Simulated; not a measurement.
# CsCl: two-dimensional strain map

These are results of DFT r2SCAN, scalar-relativistic, plane waves, PAW, not measurements. The runs took a 500 eV cutoff, a Γ-centred 6×6×6 mesh and Gaussian smearing (0.05 eV). No spin polarisation. Energies are free energies at this smearing, counted from the undisturbed cell; pressure is positive in compression.

Zero of the scan (as given, not relaxed at this level; it stands at 0.2 GPa):

```xyz
2
Lattice="4.1230 0.0000 0.0000 0.0000 4.1230 0.0000 0.0000 0.0000 4.1230" Properties=species:S:1:pos:R:3 pbc="T T T"
Cs    0.0000    0.0000    0.0000
Cl    2.0615    2.0615    2.0615
```

The cell is strained by p along both x and y and by q along z, fractional coordinates fixed. Points are written (p, q).

p was sampled at -0.050, -0.025, 0.000, 0.025, 0.050 and q at -0.050, -0.025, 0.000, 0.025, 0.050.

Where on the computed points is the energy highest, and how high?

At (-0.050, -0.050): 66.8 meV/atom.

Away from (0, 0), which computed point is lowest?

(0.000, 0.025): 1.2 meV/atom.

The map, in meV/atom:

| p \ q | -0.050 | -0.025 | 0.000 | 0.025 | 0.050 |
| --- | --- | --- | --- | --- | --- |
| -0.050 | 66.8 | 47.6 | 35.4 | 29.6 | 29.6 |
| -0.025 | 31.1 | 17.2 | 9.7 | 7.9 | 11.4 |
| 0.000 | 14.1 | 4.0 | 0.0 | 1.2 | 7.2 |
| 0.025 | 12.4 | 5.2 | 3.6 | 6.8 | 14.4 |
| 0.050 | 23.4 | 18.1 | 18.0 | 22.6 | 31.1 |

Timing: 24 of the runs behind this (r2SCAN single point; inputs of 2 atoms) needed 3.4 to 8 s of wall time each (median 6.1 s), on one thread of Arm Neoverse V1. Launch command: `dft run input.yaml --threads 1 --pin off --max-ram 2560MiB --backend cpu --events-out ev --progress --plain --runs-dir out`. The hosts were shared, so the times are rough. The program was a development build.
